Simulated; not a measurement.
## Conduction electrons in Au (Fm-3m)

```xyz
1
Lattice="0.0000 2.0620 2.0620 2.0620 0.0000 2.0620 2.0620 2.0620 0.0000" Properties=species:S:1:pos:R:3 pbc="T T T"
Au    0.0000    0.0000    0.0000
```

The conventional cell has a = 4.124 Å, b = 4.124 Å, c = 4.124 Å, α = 90.00°, β = 90.00°, γ = 90.00°. Around Au (atom 1) lie 12 Au at 2.92 Å.

Computed, not measured; unless marked otherwise by r²SCAN, all-electron LAPW, scalar-relativistic. k mesh 16×16×16, fine mesh 24×24×24, Fermi-Dirac smearing of 0.050 eV, basis error target 1 meV/atom. The cell was relaxed by PAW under this functional, which moved its volume by +4 % from the database entry's.

Levels and slopes are solved on a 24×24×24 mesh, and each state is taken as quadratic over its cell.

Task: What is the density of states at the Fermi level, and which bare Sommerfeld coefficient follows?

Result: N(E_F) = 0.269 states/eV/atom (both spins), so γ = (π²/3) k_B² N(E_F) = 0.633 mJ/(mol-atom K²) without electron-phonon or spin-fluctuation enhancement.

Task: What Drude plasma energy and σ/τ do the band velocities give?

Result: (ħω_p,α)² = (e²/ε₀VN_k) Σ_nkσ (∂E/∂k_α)² δ(E − E_F) gives ħω_p = (9.17, 9.17, 9.17) eV along x, y, z, and σ/τ = ε₀ω_p² = 17.2×10²⁰ Ω⁻¹m⁻¹s⁻¹ along x. Weighted by the density of states, the mean Fermi speed is 1.44×10⁶ m/s; the surface has an area of 18 Å⁻² for each spin direction.

Task: Which bands cross the Fermi level, and what do they carry?

Result: 

```
band  filled part  N (states/eV/cell)  speed (10⁶ m/s)  5th to 95th percentile  area (Å⁻²)        filling
   1         0.50               0.269             1.44            1.14 to 1.69          18  partly filled
```

Task: Map the plane k₃ = 0 of the mesh: how many bands lie under the Fermi level at each point, counted from the least on the plane?

Result: k₁ runs to the right and k₂ upwards, each from −½ to ½ with 0 in the middle (the axes needn't be at right angles):
```
000000000001111111111000
000000000011111111111110
000000000111111111111110
000000001111111111111111
000000011111111111111111
000000111111111111111111
000001111111111111111111
000011111111111111111111
000111111111111111111111
101111111111111111111111
111111111111111111111111
111111111111111111111111
111111111111111111111111
111111111111111111111110
011111111111111111111100
011111111111111111111000
011111111111111111110000
011111111111111111100000
011111111111111111000000
011111111111111110000000
001111111111111100000000
001111111111111000000000
000011111111110000000000
000000000011111000000000
```

Task: On PAW files the program sums the optical response inside the mesh cells, interband lines and its own Drude term. Where does ε₁ rise through zero (a sharp plasmon if ε₂ is small there), and how much light is reflected?

Result: 

```json
{
 "Fine mesh": "24, 24, 24",
 "Window top": "20 eV",
 "Line width": "0.1 eV",
 "Drude damping": "0.03 eV",
 "ε₁ rises through zero at x": "5.03, 9.78 eV",
 "ε₂ there x": "4.33, 2.63",
 "Plasma energy (x, y, z)": "9.136, 9.136, 9.136 eV",
 "Reflectivity at 1 eV, x-polarised": "0.9924",
 "Reflectivity at 2 eV, x-polarised": "0.9326",
 "Reflectivity at 3 eV, x-polarised": "0.397"
}
```

The plasma energy here is the program's own sum at the run's smearing; it differs from the value above by up to 0 %, through mesh and smearing.

Task: What does PAW give for the same cell?

Result: N(E_F) = 0.268 states/eV/atom and ħω_p,x = 9.17 eV.

Keep in mind: no spin-orbit coupling on heavy atoms; filled d bands lie too high at this level, so their transitions start too early; these sums move with the mesh, by several per cent and more for small sheets; frozen-core PAW files fitted under PBE, their cores solved anew for the functional of the run.

Of two timed runs behind this (r2SCAN band structure), the shorter needed 1.7 min of wall time and the longer 2 min, on one thread of Intel Xeon Platinum 8488C (Sapphire Rapids). Launch command: `dft run input.yaml --threads 1 --pin off --max-ram 3072MiB --backend cpu --events-out ev --progress --plain --runs-dir out`. The hosts were shared with other jobs. The program was a development build.
